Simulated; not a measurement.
**KCrS2**

```xyz
4
Lattice="1.8090 1.0444 7.0533 -1.8090 1.0444 7.0533 0.0000 -2.0889 7.0533" Properties=species:S:1:pos:R:3 pbc="T T T"
K     0.0000    0.0000   10.5800
Cr    0.0000    0.0000    0.0000
S     0.0000    0.0000    5.8402
S     0.0000    0.0000   15.3198
```

Atoms are numbered in the order listed.

The cell is COD entry 1538538, as deposited and not checked against the literature; nothing was relaxed. It is an old determination, and later ones may differ.

Other magnetic orders may lie lower; this is the state that the run reached.

All numbers are computed: DFT, PBE, all-electron LAPW, scalar-relativistic; DFT, PBE, PAW with the program's default frozen-core files, scalar-relativistic; DFT, PBE, all-electron PAW with datasets made for the crystal, scalar-relativistic.

For LAPW: a Γ-centred 13×13×13 k mesh, Fermi–Dirac smearing of 0.05 eV, basis error target 0.5 meV/atom, spin-polarised from start moments Cr2 3 μB. PAW takes a cutoff of 420 eV at this cell. The crystal-made all-electron datasets (AE datasets) take a cutoff of 280 eV at this cell. The runs share mesh, smearing and spin set-up. Values come from LAPW unless marked.

```
Bader charges (from the PAW run) : K1 +0.76, Cr2 +1.30, S3 -1.03 e
Volume per atom                  : 19.99 Å³
```

**Question.** Predict this quantity. Moment of the cell.

**Answer.** 3.00 μB.

**Question.** Predict this quantity. Smallest direct gap on the path.

**Answer.** 1.58 eV.

**Question.** Largest force: what does the calculation give?

**Answer.** 0.447 eV/Å on S3.

**Question.** Moments in the spheres: what does the calculation give?

**Answer.** K1 0.00, Cr2 2.94, S3 -0.05 μB.

**Question.** Löwdin charges (with 0.20 e of the cell spilling out of the atomic basis, so their sizes and signs hang on that basis): what does the calculation give?

**Answer.** K1 0.73, Cr2 0.70, S3 -0.62 e.

**Question.** Predict this quantity. Pressure at this cell.

**Answer.** 2.78 GPa.

**Question.** Predict this quantity. Contact hyperfine fields (crystal-made datasets).

**Answer.** K1 1.6, Cr2 -3.9, S3 -2.2 T, core polarisation included, positive along the moment of the spin-up electrons.

**Question.** Band gap: what does the calculation give?

**Answer.** 1.12 eV, indirect from the line T (0.5, 0.5, 0.5)–H2 (0.819, 0.181, 0.5) to F (0.5, 0, 0.5).

**Question.** Stress xx, yy, zz (compression positive): what does the calculation give?

**Answer.** 3.05, 3.05, 2.23 GPa.

Timing: 3 timed runs behind this (inputs of 4 atoms) took 91 s to 6.5 min of wall time each, on one thread (processor not recorded). The program was a development build.
